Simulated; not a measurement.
Crystal: FeI2.

```
I Fe
1.0
     4.04000    0.00000    0.00000
    -2.02000    3.49874    0.00000
     0.00000    0.00000    6.75000
I Fe
2 1
Direct
  0.66667 0.33333 0.75000
  0.33333 0.66667 0.25000
  0.00000 0.00000 0.00000
```

```yaml
Program: an electronic-structure code
Task: relaxation of cell and atoms
Functional: PBEsol
Potentials_or_basis: built-in PAW
Cutoff: "420 eV (not typed: the program's choice for these potentials)"
k_mesh: 8 × 8 × 4
Occupations: fermi-dirac, width 0.05 eV
Spin: collinear spin, ferromagnetic start
Starting_moments: "[0.0, 0.0, 3.0] μB"
Hubbard_terms: Fe d U = 6 eV
```

At the start: volume 31.80 Å³/atom.

Problem. Where does the relaxation end?

Solution. It ends after 12 steps and the volume is 32.96 Å³/atom (+3.6 %); space group C2/m (No. 12, to 0.05 Å); moment 4.00 μB per cell.

The path:
```csv
step,energy change (eV),largest force (eV/Å),volume (Å³)
1,0.0000,0.3596,95.41
2,-0.0254,0.0037,98.39
3,-0.0258,0.0002,98.50
4,-0.0260,0.0026,98.86
5,-0.0260,0.0016,99.02
6,-0.0268,0.0016,99.02
7,-0.0615,0.0054,99.02
8,-0.0625,0.0185,98.73
9,-0.0625,0.0314,98.82
10,-0.0627,0.0030,98.88
11,-0.0627,0.0030,98.88
12,-0.0627,0.0030,98.88
```

Final structure:
```
I Fe
1.0
     4.03218    0.00000    0.00000
    -2.01609    3.53875    0.00265
     0.00000    0.00512    6.92984
I Fe
2 1
Direct
  0.66685 0.33370 0.76529
  0.33315 0.66630 0.23471
  0.00000 0.00000 0.00000
```

Caveat: the magnetic or orbital state may not be the lowest; the plane-wave basis is chosen anew once the cell has moved, so the energies of steps on either side of that aren't comparable; this functional lacks dispersion, which binds the layers, so the pressure and a relaxed spacing across them are unreliable; the PAW data sets come from PBE, with cores solved anew for the run's functional, which leaves a small shift of forces and pressure.

The PBEsol+U cell relaxation behind this (3 atoms in its input) took 4.7 min on 2 threads of Intel Xeon 6975P-C (Granite Rapids), with a peak memory of 2.1 GiB. Launch command: `dft run input.yaml --threads 2 --pin off --max-ram 5632MiB --backend cpu --events-out ev --progress --plain --runs-dir out`. The host was shared with other jobs. The program was a development build.
